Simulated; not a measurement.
# TiB2: the effect of functional

Crystal: TiB2.

```
Ti B
1.0
     3.06906    0.00000    0.00000
    -1.53453    2.65789    0.00000
     0.00000    0.00000    3.27088
Ti B
1 2
Cartesian
  0.0000 0.0000 0.0000
  1.5345 0.8860 1.6354
  0.0000 1.7719 1.6354
```

The cell isn't the ideal one: volume scaled by 1.04.

Alike in all runs:

* Program: an electronic-structure code
* Task: single point
* Potentials or basis: all-electron LAPW, scalar-relativistic
* Basis error allowed: 0.002 eV/atom
* k mesh: 10 × 10 × 8
* Occupations: fermi-dirac, width 0.05 eV
* Spin: no spin polarisation

Question: One run gave: pressure -10.6 GPa. Which functional did it use?
A. LDA
B. PBEsol
C. r2SCAN

Answer: C.

| functional | cutoff | pressure (GPa) |
| --- | --- | --- |
| LDA | 277 eV (chosen from the basis error) | -19.8 |
| PBEsol | 274 eV (chosen from the basis error) | -14.1 |
| r2SCAN | 274 eV (chosen from the basis error) | -10.6 |

Time and hardware: 3 timed runs behind this (inputs of 3 atoms) needed 3.5 to 4.2 s of wall time each, on 2 threads of Intel Xeon Platinum 8375C (Ice Lake). The hosts were shared with other jobs. The program was a development build.
